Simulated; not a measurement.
input.yaml for Sc3InN

```yaml
crystal:
  lattice:
    - [4.7916781941, 0.0, 0.0]
    - [0.0, 4.7916781941, 0.0]
    - [0.0, 0.0, 4.7916781941]
  atoms:
    - { symbol: Sc, position: [0.5, 0.5, 0.0] }
    - { symbol: Sc, position: [0.0, 0.5, 0.5] }
    - { symbol: Sc, position: [0.5, 0.0, 0.5] }
    - { symbol: In, position: [0.0, 0.0, 0.0] }
    - { symbol: "N", position: [0.5, 0.5, 0.5] }
basis:
  ecutwfc: 420
  ecutrho_ratio: 2
kpoints:
  mp_grid: { grid: [4, 4, 4] }
hamiltonian:
  xc: pbe
scf:
  occupations: { method: gaussian, width: 0.1 }
  max_iter: 63
output:
  forces: true
  stress: true
  eigenvalues: true
```

Command:

```bash
dft run input.yaml --threads 1 --pin off --max-ram 1331MiB --backend cpu --events-out ev --progress --plain --runs-dir out
```

Output, shortened (HF is the Harris–Foulkes energy, dr2 the density residual in eV):

```text
Warning: basis.ecutrho_ratio = 2 (ecutrho = 840 eV) is below the records' recommended 1680 eV
Pseudopotential: Sc, paw, valence charge 11, recommended cutoff 420 eV (normal)
Pseudopotential: In, paw, valence charge 13, recommended cutoff 420 eV (normal)
Pseudopotential: N, paw, valence charge 5, recommended cutoff 420 eV (normal)
Crystal: 5 atoms, lattice volume = 110.018 Å³
Basis set: ecut = 420 eV, 2109 PW (Γ), exchange–correlation on 60×60×60 points (8 copies of the dense FFT grid, shifted against one another)
Bands: 31, of which v1, the nominal top of the filled ones, is band 26 counted from 1 (25 counted from 0)
Symmetry: 48 space group operations
Space group: Pm-3m (ITA 221), of the structure as read, at distance tolerance 4.8e-5 Å
k-points: 10 of 64
Initial density: superposition of atomic densities, corrected by the library's trained network
SCF iter   1: HF=-12393.802071 eV  Δρ=2.00e-3  dr2=4.32e-3
SCF iter   2: HF=-12393.801141 eV  Δρ=9.66e-4  dr2=1.06e-3
SCF iter   3: HF=-12393.801116 eV  Δρ=4.91e-4  dr2=3.53e-4
SCF iter   4: HF=-12393.801105 eV  Δρ=9.56e-5  dr2=2.44e-5
SCF iter   5: HF=-12393.800544 eV  Δρ=2.77e-5  dr2=1.20e-6
SCF iter   6: HF=-12393.800544 eV  Δρ=9.66e-6  dr2=1.37e-7
SCF iter   7: F=-12393.800544 eV  HF=-12393.800544 eV  Δρ=2.06e-6  dr2=5.74e-9
SCF 1 converged in 7 iterations: F = -12393.800544 eV  dr2 = 5.74e-9
SCF converged after 7 iterations
Free energy (F): -12393.800544 eV
E sigma→0 (E₀):  -12393.791031 eV
Entropy (-TS):   -0.019027 eV (-3.805 meV/atom)
Fermi energy:    9.424544 eV
--- Forces (eV/Å), atoms counted from 1 ---
  atom   1  Sc    -0.00000000     0.00000000     0.00000000
  atom   2  Sc    -0.00000000     0.00000000     0.00000000
  atom   3  Sc    -0.00000000     0.00000000     0.00000000
  atom   4  In     0.00000000    -0.00000000    -0.00000000
  atom   5  N     -0.00000000     0.00000000     0.00000000
--- Stress (GPa, compression-positive) ---
      -14.095618       0.000000       0.000000
       -0.000000     -14.095618      -0.000000
        0.000000       0.000000     -14.095618
  P = ⅓ Tr σ = -14.0956 GPa (-140.956 kbar)
```

The inputs are trials, many of them unsound on purpose. Their numbers show the effect of the settings and aren't properties of the material.

Timing: of two timed runs behind this (PBE single point; inputs of 5 atoms), the shorter took 3.9 s of wall time and the longer 5.8 s, on one thread (processor not recorded). The program was a development build.
